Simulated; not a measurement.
**BeNi: strain energy, fitted**

BeNi, Pm-3m, a = 2.583 Å. The structure is a Materials Project entry; whether it is the stable form wasn't checked. The program: PBEsol, PAW, 420 eV, Γ-centred 16×16×16 mesh on 2 atoms, Gaussian smearing 0.10 eV; no spin polarisation. Series: uniaxial strain along a, with b, c and atoms relaxed; x is the strain in per cent. y is the free energy over the unstrained cell, V0 = 8.619 Å³/atom.

```
x (%) y (meV/atom)
 -6.0         20.99
 -4.0          7.45
 -2.0          1.27
  0.0          0.00
  2.0             ?
  4.0          1.60
  6.0          4.76
```

Problem. Fit y = c2 x² + c3 x³ to the other rows, turn c2 into a modulus, and predict the missing energy.

Solution. Least squares on the rows shown. y = 0.34476 x² − 0.038193 x³. In eV per unit strain² c2 is 3.448; this is Young's modulus along the axis (E = ½ Y V0 ε²): 2 × 3.448 × 160.2 / (8.619) = 128 GPa. With a term in x⁴ added, the coefficient of x² becomes 0.2232, 35 % less, which shows how far this figure hangs on the form. At x = 2.0 the fit asked for gives 1.07 meV/atom. The run gave 0.48 meV/atom, so the fit is 0.59 meV/atom too high, within the rms miss on the fitted rows (0.78 meV/atom): the form describes this series only roughly.

Wall times with 2 atoms in the input, where recorded: PBEsol single point, 2 s; PBEsol cell relaxation (6 runs), 22 to 34 s each. They ran on one thread (processor not recorded). Each time covers all that its run computed. The program was a development build.
